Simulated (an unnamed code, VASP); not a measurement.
# HgS in VASP and in the unnamed code

The input POSCAR:

```
HgS
1.0
    0.0000000000      2.9258500000      2.9258500000
    2.9258500000      0.0000000000      2.9258500000
    2.9258500000      2.9258500000      0.0000000000
Hg S
1 1
Direct
    0.0000000000      0.0000000000      0.0000000000
    0.7500000000      0.7500000000      0.7500000000
```

INCAR.step1

```
PREC = Accurate ; ENCUT = 520
EDIFF = 1E-5 ; ISMEAR = -1
SIGMA = 0.05 ; LREAL = F
LASPH = T ; NELM = 60
ALGO = Normal ; ISIF = 2
LWAVE = T ; LCHARG = F
GGA = PE
```

The input INCAR.step2:

```
PREC = Accurate ; ENCUT = 520
EDIFF = 1E-6 ; ISMEAR = -1
SIGMA = 0.05 ; LREAL = F
LASPH = T ; NELM = 60
ALGO = Normal ; ISIF = 2
LWAVE = F ; LCHARG = F
METAGGA = R2SCAN ; LHFCALC = T
AEXX = 0.5 ; LMIXTAU = T
PRECFOCK = Fast ; ISTART = 1
```

Contents of KPOINTS:

```
regular mesh
0
Gamma
  4 4 4
```

The input KPOINTS_OPT:

```
path GXWKGLUWLK,UX
8
line-mode
reciprocal
 0.0000000000  0.0000000000  0.0000000000  G
 0.5000000000  0.0000000000  0.5000000000  X

 0.5000000000  0.0000000000  0.5000000000  X
 0.5000000000  0.2500000000  0.7500000000  W

 0.5000000000  0.2500000000  0.7500000000  W
 0.3750000000  0.3750000000  0.7500000000  K

 0.3750000000  0.3750000000  0.7500000000  K
 0.0000000000  0.0000000000  0.0000000000  G

 0.0000000000  0.0000000000  0.0000000000  G
 0.5000000000  0.5000000000  0.5000000000  L

 0.5000000000  0.5000000000  0.5000000000  L
 0.6250000000  0.2500000000  0.6250000000  U

 0.6250000000  0.2500000000  0.6250000000  U
 0.5000000000  0.2500000000  0.7500000000  W

 0.5000000000  0.2500000000  0.7500000000  W
 0.5000000000  0.5000000000  0.5000000000  L

 0.5000000000  0.5000000000  0.5000000000  L
 0.3750000000  0.3750000000  0.7500000000  K

 0.6250000000  0.2500000000  0.6250000000  U
 0.5000000000  0.0000000000  0.5000000000  X
```

input.yaml

```yaml
crystal:
  lattice:
    - [0.0, 2.92585, 2.92585]
    - [2.92585, 0.0, 2.92585]
    - [2.92585, 2.92585, 0.0]
  atoms:
    - { symbol: Hg, position: [0.0, 0.0, 0.0] }
    - { symbol: S, position: [0.75, 0.75, 0.75] }
hamiltonian:
  xc: r2scan50
  pseudopotentials: { kind: paw }
kpoints:
  mp_grid: { grid: [4, 4, 4] }
  band_path:
    path:
      - [[0.0, 0.0, 0.0], [0.5, 0.0, 0.5], [0.5, 0.25, 0.75], [0.375, 0.375, 0.75], [0.0, 0.0, 0.0], [0.5, 0.5, 0.5], [0.625, 0.25, 0.625], [0.5, 0.25, 0.75], [0.5, 0.5, 0.5], [0.375, 0.375, 0.75]]
      - [[0.625, 0.25, 0.625], [0.5, 0.0, 0.5]]
    npoints: 4
scf:
  occupations: { method: fermi_dirac, width: 0.05 }
  n_extra_bands: 6
output:
  forces: true
  stress: true
  eigenvalues: true
  fatbands: false
  write_density: true
  write_potential: true
  elf: true
  volumetric_format: npy
```

Measurements of this composition are mostly on another form, of space group No. 152.

Alike in both runs: task band structure; functional r2SCAN50; k mesh 4 × 4 × 4; occupations fermi-dirac, width 0.05 eV; no spin polarisation.

```csv
,VASP,unnamed code
version,VASP 6.6.1,unnamed code
potentials or method,"VASP PAW PBE potentials, release 64 (Hg, S)",unnamed-code PAW
plane-wave cutoff (eV),520,500
valence electrons in the cell,18,26
```

VASP gave:

```
gap on the k mesh at the Fermi level (eV) : 2.92
least direct gap on the mesh (eV)         : 2.92
pressure (GPa)                            : 0.4
```

What did the unnamed code give for the same quantities?

gap on the k mesh at the Fermi level (eV): 2.84; least direct gap on the mesh (eV): 2.84; pressure (GPa): 0.5.

The two sets of potentials don't hold the same shells in valence.

Caveats: the k mesh is coarse (spacing up to 0.46 Å⁻¹), so the values aren't converged, least of all with exact exchange; spin-orbit coupling is left out, which moves the levels of the heavy elements; an unscreened hybrid on a path of extra k points without a Coulomb cutoff has errors near the mesh points, so the bands along the path aren't reliable (VASP); the PAW data sets were made with another functional, which shifts forces and pressure a little (VASP); the PAW data sets come from PBE, with cores solved anew for the run's functional, which leaves a small shift of forces and pressure (unnamed code); the thresholds are loose for stress (unnamed code).

Time and hardware:

|  | VASP | unnamed code |
| --- | --- | --- |
| wall time | not given | 113 s |
| run on | 1 core | 2 threads |
| processor | Intel Xeon 6975P-C (Granite Rapids) | Intel Xeon at 2.7 GHz |
| launch command | `mpirun -np 1 vasp_std > vasp.out` | `dft run input.yaml --threads 2 --pin off --max-ram 5632MiB --backend cpu --events-out ev --progress --plain --runs-dir out` |

Each run was timed once on a host shared with other jobs, which can slow it. A run may also have computed things that aren't shown. The unnamed code was a development build. These times show the scale of the cost.
